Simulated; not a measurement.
Wanted: the native input for a run.

```
Task                : phonons
Functional          : PBE
Potentials or basis : all-electron LAPW, scalar-relativistic
Cutoff              : 268 eV (chosen from the basis error)
Basis error allowed : 0.002 eV/atom
k mesh              : 9 × 9 × 9
Occupations         : fermi-dirac, width 0.05 eV
Spin                : no spin polarisation
```

BW:

```xyz
4
Lattice="1.5809 -4.2411 0.0000 1.5809 4.2411 0.0000 0.0000 0.0000 3.0951" Properties=species:S:1:pos:R:3 pbc="T T T"
W     1.5809    3.0145    0.7738
W     1.5809   -3.0145    2.3213
B     1.5809    0.5176    0.7738
B     1.5809   -0.5176    2.3213
```

The cell comes from a database or a generator and needn't be the stable form of this composition.

The input as run:

input.yaml

```yaml
crystal:
  lattice:
    - [1.58090606, -4.24111568, 0.0]
    - [1.58090606, 4.24111568, 0.0]
    - [0.0, 0.0, 3.0951265]
  atoms:
    - { symbol: W, position: [0.14461477, 0.85538523, 0.25] }
    - { symbol: W, position: [0.85538523, 0.14461477, 0.75] }
    - { symbol: B, position: [0.43897816, 0.56102184, 0.25] }
    - { symbol: B, position: [0.56102184, 0.43897816, 0.75] }
kpoints:
  mp_grid: { grid: [9, 9, 9] }
scf:
  occupations: { method: fermi_dirac, width: 0.05 }
hamiltonian:
  xc: pbe
  pseudopotentials: { kind: all_electron, lapw: { basis_error: 0.002 } }
output: {}
phonons:
  method: fd
  supercell: [1, 1, 1]
```

Potentials or basis: all-electron LAPW, scalar-relativistic.

Command:

```sh
$ dft run input.yaml --threads 2 --pin off --max-ram 6144MiB --backend cpu --events-out ev --progress --plain --runs-dir out
```

Results of the run:

```
Largest force                 : 0.027 eV/Å
Band gap on the k mesh        : none (metal or under the smearing width)
Highest phonon frequency at Γ : 655 cm⁻¹
```

Caveat: a metal's response needs a denser mesh.

Wall time 22 min on 2 threads of Intel(R) Xeon(R) Processor @ 2.50GHz (Skylake/Cascade Lake), on a shared host, peak memory 1.1 GiB.
